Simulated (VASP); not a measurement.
A run of VASP 6.6.1 is set up as follows.

File INCAR:

```
ALGO = Normal ; EDIFF = 1E-7
EDIFFG = -0.05 ; ENCUT = 600
GGA = PE ; IBRION = 2
ISIF = 3 ; ISMEAR = 0
LASPH = T ; LCHARG = F
LREAL = F ; LWAVE = F
NELM = 100 ; NSW = 80
PREC = Accurate ; SIGMA = 0.1
```

The input KPOINTS:

```
k-points
0
Gamma
  8 8 8
```

File POSCAR:

```
ZrH2
1.0
    0.0000000000      2.3463433515      2.3463433515
    2.3463433515      0.0000000000      2.3463433515
    2.3463433515      2.3463433515      0.0000000000
Zr H
1 2
Direct
    0.0000000000      0.0000000000      0.0000000000
    0.2500000000      0.2500000000      0.2500000000
    0.7500000000      0.7500000000      0.7500000000
```

Potentials or basis: VASP PAW PBE potentials, release 64 (Zr_sv, H).

Command:

```sh
$ cat potpaw_PBE.64/Zr_sv/POTCAR potpaw_PBE.64/H/POTCAR > POTCAR
$ mpirun -np 1 vasp_std > vasp.out
```

Task: Estimate the relaxed volume.

Result: 9.26 Å³/atom.

Task: Estimate the band gap on the k mesh.

Result: None (metal or under the smearing width).

Task: Predict the space group after relaxing (to 0.05 Å).

Result: Fm-3m (No. 225).

Task: Estimate the relaxed cell.

Result: a = 3.400 Å, b = 3.400 Å, c = 3.400 Å, α = 60.00°, β = 60.00°, γ = 60.00°.

Final structure:
```cif
data_structure
_symmetry_space_group_name_H-M 'P 1'
_symmetry_Int_Tables_number 1
_cell_length_a 3.4000
_cell_length_b 3.4000
_cell_length_c 3.4000
_cell_angle_alpha 60.000
_cell_angle_beta 60.000
_cell_angle_gamma 60.000
_cell_volume 27.79
loop_
_atom_site_label
_atom_site_type_symbol
_atom_site_fract_x
_atom_site_fract_y
_atom_site_fract_z
_atom_site_occupancy
Zr1 Zr 0.00000 0.00000 0.00000 1
H1 H 0.25000 0.25000 0.25000 1
H2 H 0.75000 0.75000 0.75000 1
```

PBE usually gives volumes a little too large and moduli too small. Zero-point motion and thermal expansion aren't in these numbers.

Cost: the PBE cell relaxation behind this (3 atoms in its input) took 21 s (wall time) on one MPI rank of Intel Xeon Platinum 8559C (Emerald Rapids). The host was shared with other jobs, which can slow a run.
